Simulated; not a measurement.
The system is ScB2.

```
Sc B
1.0
     3.15000    0.00000    0.00000
    -1.57500    2.72798    0.00000
     0.00000    0.00000    3.52000
Sc B
1 2
Direct
  0.00000 0.00000 0.00000
  0.66667 0.33333 0.50000
  0.33333 0.66667 0.50000
```

Base run:

| Quantity | Value |
| --- | --- |
| Program | unnamed code |
| Functional | LDA |
| Potentials or basis | all-electron LAPW, scalar-relativistic |
| Cutoff | 261 eV |
| Density cutoff | 1045 eV |
| Basis error allowed | 0.002 eV/atom |
| k mesh | 10 × 10 × 8 |
| Occupations | fermi-dirac, width 0.05 eV |
| Spin | no spin polarisation |

Its results: pressure -9.8 GPa.

Problem. The run is repeated on the same cell with these changes: functional from LDA to r2SCAN. What comes out?

Solution. Pressure -0.8 GPa.

Not every run made on this cell is shown here.

Wall time of the runs with 3 atoms in the input: LDA band structure, 8.3 s; r2SCAN band structure, 9 s. They ran on 2 threads of Arm Neoverse V1. Each time covers all that its run computed. The hosts were shared, and the program was a development build.
